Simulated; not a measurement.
## SnAs: strain and displacement

```yaml
crystal:
  lattice:
    - [0.00000, 2.84050, 2.84050]
    - [2.84050, 0.00000, 2.84050]
    - [2.84050, 2.84050, 0.00000]
  atoms:
    - { symbol: Sn, position: [0.00000, 0.00000, 0.00000] }
    - { symbol: As, position: [0.50000, 0.50000, 0.50000] }
```

Atom numbers follow the list: Sn1, As2.

The cell is COD entry 9008723, as deposited and not checked against the literature; nothing was relaxed. It differs from other determinations.

No spin–orbit coupling, which matters for the heavy atoms here.

Computed with DFT, PBE, all-electron PAW with datasets made for the crystal, scalar-relativistic.

Settings: a Γ-centred 11×11×11 k mesh, Fermi–Dirac smearing of 0.05 eV, cutoff 260 eV (chosen by the program for this cell), no spin polarisation.

The unchanged cell is at 4.75 GPa, so energy changes include a term −P ΔV where the volume moves.

In a metal, stresses and small energies carry noise from the k mesh.

x, y and z are the Cartesian axes of the cell as listed; fractional coordinates follow a strain, and an engineering shear is twice the off-diagonal strain component.

(1) With this change (z strained by +3 % at fixed volume), what becomes of the energy and stress?

(2) With this change (x and y strained by +1.5 %, z held), what becomes of the energy and stress?

(3) With this change (atom 1 (Sn) moved by (0.0000, 0.0000, 0.1200) Å), what becomes of the energy and stress and forces?

(4) What force constant does this one finite step give for Sn1 along its displacement (all its periodic images move with it)?

Results:

(1) Energy change +14 meV/atom; stress change (xx, yy, zz, yz, xz, xy) 2.50, 2.50, -4.07, 0.00, 0.00, 0.00 GPa, compression positive.

(2) Energy change -14 meV/atom; stress change (xx, yy, zz, yz, xz, xy) -3.04, -3.04, -0.95, 0.00, 0.00, 0.00 GPa, compression positive.

(3) Energy change +8 meV/atom; stress change (xx, yy, zz, yz, xz, xy) -0.32, -0.32, 1.79, 0.00, 0.00, 0.00 GPa, compression positive; change of the force on Sn1 (0.000, 0.000, -0.275) eV/Å.

(4) k = −ΔF·u/|u|² = 2.29 eV/Å², so the force pulls the atom back.

Run times: 4 timed runs behind this (inputs of 2 atoms) needed 9.3 to 12 s of wall time each, on one thread of Intel Xeon Platinum 8559C (Emerald Rapids), where recorded. Launch command: `dft run input.yaml --threads 1 --pin off --max-ram 2048MiB --backend cpu --events-out ev --progress --plain --runs-dir out`. Some hosts were shared, and the program was a development build.
